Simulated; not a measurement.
**Calculated with an electronic-structure code: RuBr3, relaxation**

input.yaml:

```yaml
crystal:
  lattice:
    - [6.491916, 0.0, 0.0]
    - [-3.245958, 5.622168, 0.0]
    - [0.0, 0.0, 5.864781]
  atoms:
    - { symbol: Ru, position: [0.0, 0.0, 0.0] }
    - { symbol: Ru, position: [0.0, 0.0, 0.5] }
    - { symbol: Br, position: [0.3115, 0.3115, 0.25] }
    - { symbol: Br, position: [0.0, 0.3115, 0.75] }
    - { symbol: Br, position: [0.6885, 0.0, 0.25] }
    - { symbol: Br, position: [0.6885, 0.6885, 0.75] }
    - { symbol: Br, position: [0.0, 0.6885, 0.25] }
    - { symbol: Br, position: [0.3115, 0.0, 0.75] }
  symmetry: { tolerance: 0.0003 }
kpoints:
  mp_grid: { grid: [6, 6, 6], shift: [0, 0, 0] }
magnetization:
  spin_polarized: false
scf:
  occupations: { method: fermi_dirac }
  lower_state_search: "off"
hamiltonian:
  pseudopotentials: { kind: paw }
  xc: r2scan
basis:
  ecutwfc: 500
  fft_grid_basis: typed
relax:
  max_steps: 60
  cell: { p_target: 5.0 }
  f_tol: 0.03
output:
  forces: true
  stress: true
  eigenvalues: true
  bader: true
  populations: true
  elf: true
  write_potential: true
  volumetric_format: npy
  dos:
    e_range: [-12, 8]
    de: 0.05
    projected: { site_lists: { Br: [Br], Ru: [Ru] } }
  write_density: true
checkpoint:
  read: saved_state
```

Run with:

```bash
dft run input.yaml --threads 2 --pin off --max-ram 3584MiB --backend cpu --events-out ev --progress --plain --runs-dir out
```

Origin of the cell: a database entry, scaled a little.

The smearing width isn't typed, so it takes its default of 0.1 eV.

The saved state is a converged single point of the same cell.

Steps («new basis» is an SCF on plane waves selected anew at the same cell):

```csv
step,ΔH (meV/atom),max force component (eV/Å),P (GPa),volume (Å³),SCF iterations,step was
1,0.0,0.004,0.57,214.06,6,accepted
2,-57.4,0.123,5.72,185.28,7,accepted
3,-57.9,0.276,4.29,182.98,7,accepted
4,-60.4,0.058,5.29,184.45,6,accepted
5,-60.5,0.000,4.99,184.85,5,accepted
6,-59.8,0.001,4.98,184.85,7,new basis
```

The starting structure.

Space group P6_3/mcm (No. 193); the run's cell has a = 6.492 Å, b = 6.492 Å, c = 5.865 Å, α = 90.00°, β = 90.00°, γ = 120.00°. Shortest distances: Br–Ru 2.50 Å, Ru–Ru 2.93 Å, Br–Br 3.50 Å.

After:

Space group P6_3/mcm (No. 193); the run's cell has a = 6.111 Å, b = 6.111 Å, c = 5.716 Å, α = 90.00°, β = 90.00°, γ = 120.00°. Shortest distances: Br–Ru 2.48 Å, Ru–Ru 2.86 Å, Br–Br 3.50 Å.

```
CELL_PARAMETERS angstrom
6.11063 0.00000 0.00000
-3.05532 5.29196 0.00000
0.00000 0.00000 5.71619
ATOMIC_POSITIONS crystal
Ru 0.00000 0.00000 0.00000
Ru 0.00000 0.00000 0.50000
Br 0.33110 0.33110 0.25000
Br 0.00000 0.33110 0.75000
Br 0.66890 0.00000 0.25000
Br 0.66890 0.66890 0.75000
Br 0.00000 0.66890 0.25000
Br 0.33110 0.00000 0.75000
```

```yaml
Enthalpy_lowered_by: 59.8 meV/atom
Volume_change: -13.65 %
Final_pressure: 4.98 GPa
Relaxation_steps_listed: 6
```

Caveats: no moments, though an odd count or open d shells may carry them; the relaxation held the start's symmetry, so the end may be a saddle point.

Time: 3.6 min on 2 threads of AMD EPYC 7R43 64-Core Processor (Zen 3), on a shared host, peak memory 1.1 GiB, from a saved density.
